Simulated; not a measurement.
MgPd, DFT, PBEsol, all-electron LAPW, scalar-relativistic, run on 1 thread of Intel(R) Xeon(R) 6975P-C (Granite Rapids) on a shared host.

The cell is the one relaxed in the Materials Project (mp-506), not relaxed further here; entries there can be hypothetical. The listed cell was then made from it by scaling, straining or moving an atom.

Command: `dft run input.yaml --threads 1 --pin off --max-ram 2048MiB --backend cpu --events-out ev --progress --plain --runs-dir out`

```yaml
crystal:
  lattice:
    - [3.1342062186, 0.0, 0.0]
    - [0.0, 3.1342062186, 0.0]
    - [0.0, 0.0, 3.1342062186]
  atoms:
    - { symbol: Mg, position: [0.0, 0.0, 0.0] }
    - { symbol: Pd, position: [0.5, 0.5, 0.5] }
kpoints:
  mp_grid: { grid: [13, 13, 13] }
scf:
  occupations: { method: fermi_dirac, width: 0.08 }
hamiltonian:
  xc: pbesol
  pseudopotentials: { kind: all_electron, lapw: { basis_error: 0.00025 } }
output:
  forces: true
  stress: true
  eigenvalues: true
```

(1) How large is the problem that the program sets up?

(2) Estimate the wall time.

## Answers

(1) 84 irreducible k-points, 305 plane waves at Γ, 23 bands.

(2) 11 s of wall time for 8 SCF iterations. Times on shared machines scatter by tens of per cent.
